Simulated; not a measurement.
Computed with DFT PBE, scalar-relativistic, plane waves, PAW. Settings: cutoff 420 eV, Γ-centred meshes spaced at most about 0.3 Å⁻¹, and about 0.25 Å⁻¹ or finer for metals (2π included), Gaussian smearing. No spin polarisation in the final relaxations.

These are static total energies at zero pressure. Lower structures may exist.

Question: Order these relaxed structures of Mo₂C by energy, lowest first, with the energy over the lowest of them.
1. Space group Pbcn (No. 60), orthorhombic, a = 4.746 Å, b = 6.059 Å, c = 5.222 Å. Mo is surrounded by 3 C at 2.10–2.13 Å and 12 Mo at 2.89–3.04 Å; C has 6 Mo at 2.10–2.13 Å.
2. Space group P4/mmm (No. 123), tetragonal, a = 3.934 Å, c = 5.625 Å. Mo has 2 C at 2.16 Å, 1 Mo at 2.36 Å, 4 Mo at 2.78 Å, 2 C at 3.08 Å and 1 Mo at 3.27 Å; C is surrounded by 1 C at 1.47 Å and 4 Mo at 2.16 Å.
3. Space group P-3m1 (No. 164), trigonal, a = 3.060 Å, c = 4.659 Å. Around Mo lie 3 C at 2.12 Å and 12 Mo at 2.92–3.06 Å; C has 6 Mo at 2.12 Å.

Answer: 1 (0 meV/atom), 3 (69 meV/atom), 2 (922 meV/atom). Forms: 1 Pbcn; 3 anti-cadmium iodide type, P-3m1; 2 P4/mmm. Counting C atoms around Mo (those within 1.25 times the shortest such distance or 1.15 times the sum of covalent radii): cell 1 has Mo 3; cell 3 has Mo 3; cell 2 has Mo 2. Cell 2 holds C–C pairs (shortest 1.47 Å) (bonds between like non-metal atoms; other contacts aren't counted).

The Pbcn cell at 12.5 Å³/atom was relaxed from a cell as deposited in COD. The P-3m1 cell at 12.6 Å³/atom was relaxed from a Materials Project cell. Cells relaxed within their symmetry can be saddle points. Some types were kept out of the candidates beforehand, so the set may lack a known form.

Time and hardware: 3 of the runs behind this (PBE cell relaxation; inputs of 3 to 12 atoms) took 68 s to 4.8 min of wall time each, on one thread of Intel Xeon Platinum 8259CL (Skylake/Cascade Lake). Launch command: `dft run input.yaml --threads 1 --pin off --max-ram 2560MiB --backend cpu --events-out ev --progress --plain --runs-dir out`. The hosts were shared, and the program was a development build.
